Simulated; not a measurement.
# GaN: moving N off its site

GaN, F-43m, a = 4.507 Å (as given, not relaxed at this level: 5.0 GPa). This isn't the usual stable structure of the compound. The program: PBE, PAW, 420 eV, Γ-centred 10×10×10 mesh on 2 atoms, Gaussian smearing 0.05 eV; no spin polarisation.

```
Ga N
1.0
     0.00000    2.25350    2.25350
     2.25350    0.00000    2.25350
     2.25350    2.25350    0.00000
Ga N
1 1
Direct
  0.00000 0.00000 0.00000
  0.75000 0.75000 0.75000
```

Atom 2 (N) moves by x along the unit vector (0.707, 0.707, 0.000), with its periodic images; all else is held. y is the free energy of the cell over the start, F the force along the path summed over the moved atoms. Symmetry makes y even in x.

| x (Å) | y (meV) | F (eV/Å) |
| --- | --- | --- |
| -0.3000 | 602.3 | 4.30 |
| -0.1500 | 142.5 | 1.94 |
| 0.0000 | 0.0 | 0.00 |
| 0.0375 | 8.7 | -0.47 |
| 0.0750 | 35.1 | -0.94 |
| 0.1125 | 79.5 | -1.43 |
| 0.1875 | 225.1 | -2.47 |
| 0.2250 | ? | ? |
| 0.2625 | 453.5 | -3.65 |

**Question.** Fit y = c2 x² + c4 x⁴ to the energies of the other rows, give the force constant, and predict energy and force of the missing row.

**Answer.** Least squares on the rows shown. y = 6216.1 x² + 5293.7 x⁴. The force constant is 2 c2 = 12.4 eV/Å², for the cell as given, at 5.0 GPa (for all images moving together, not for a lone atom). With two atoms in a cubic cell this is the optical mode at Γ without the LO field: ω = 521.5 √(2 c2/μ) = 538 cm⁻¹ for μ = 11.66 u. The force −dy/dx at the missing row is -3.04 eV/Å (computed -3.04). At x = 0.2250 the fit asked for gives 328.3 meV. The run gave 328.3 meV, the same to the digits shown.

Time and hardware: 9 of the runs behind this (PBE single point; inputs of 2 atoms) took 1.1 to 7.5 s of wall time each (median 7.4 s), on one thread of Intel Xeon 6975P-C (Granite Rapids), where recorded. Some hosts were shared with other jobs. The program was a development build.
